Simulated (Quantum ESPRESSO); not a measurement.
MoPt under changes of volume

One of the cells (15.605 Å³/atom); the others are scaled copies at fixed shape and fractional positions:

```
Pt Mo
1.0
     2.82147    0.00000    0.00000
    -1.41074    2.44347    0.00000
     0.00000    0.00000    4.52709
Pt Mo
1 1
Direct
  0.33333 0.66667 0.50000
  0.66667 0.33333 0.00000
```

The cell comes from a database or a generator and needn't be the stable form of this composition.

- Program: Quantum ESPRESSO 7.5
- Functional: PBEsol
- Potentials or basis: GBRV 1.5 PBEsol
- Cutoff: 612 eV
- Density cutoff: 4898 eV
- k mesh: 11 × 11 × 6
- Occupations: fermi-dirac, width 0.05 eV
- Spin: no spin polarisation

| volume (Å³/atom) | energy over the lowest point (meV/atom) | pressure (GPa) |
| --- | --- | --- |
| 14.669 | 5.22 | 5.5 |
| 14.981 | 0.00 | -1.0 |
| 15.293 | 6.67 | -6.8 |
| 15.605 | 23.94 | -11.9 |
| 15.917 | 50.60 | -16.4 |
| 16.230 | ? | ? |
| 16.542 | 127.74 | -23.9 |

Q: What does the run at 16.230 Å³/atom give?

A: Energy over the lowest point 85.50 meV/atom; pressure -20.4 GPa.

Worked out: A Birch-Murnaghan fit of order 3 (a polynomial in V^(-2/3)) to the other rows has its minimum at 14.96 Å³/atom with B0 = V·E''(V) = 297 GPa and B' = 4.9 at fixed shape and positions, which overstates the stiffness. It gives 85.57 meV/atom at 16.230 Å³/atom, against the run's 85.50, and -dE/dV = -19.9 GPa, against -20.4.

Energies are extrapolated to zero smearing.

Time and hardware: 7 timed runs behind this (PBEsol single point; inputs of 2 atoms) took 12 to 15 s of wall time each (median 13 s), on 2 MPI ranks of Arm Neoverse V2. Launch command: `OMP_NUM_THREADS=1 mpirun -n 2 pw.x -nk 2 -in pw.in > pw.out`. The hosts were shared with other jobs, which can slow a run.
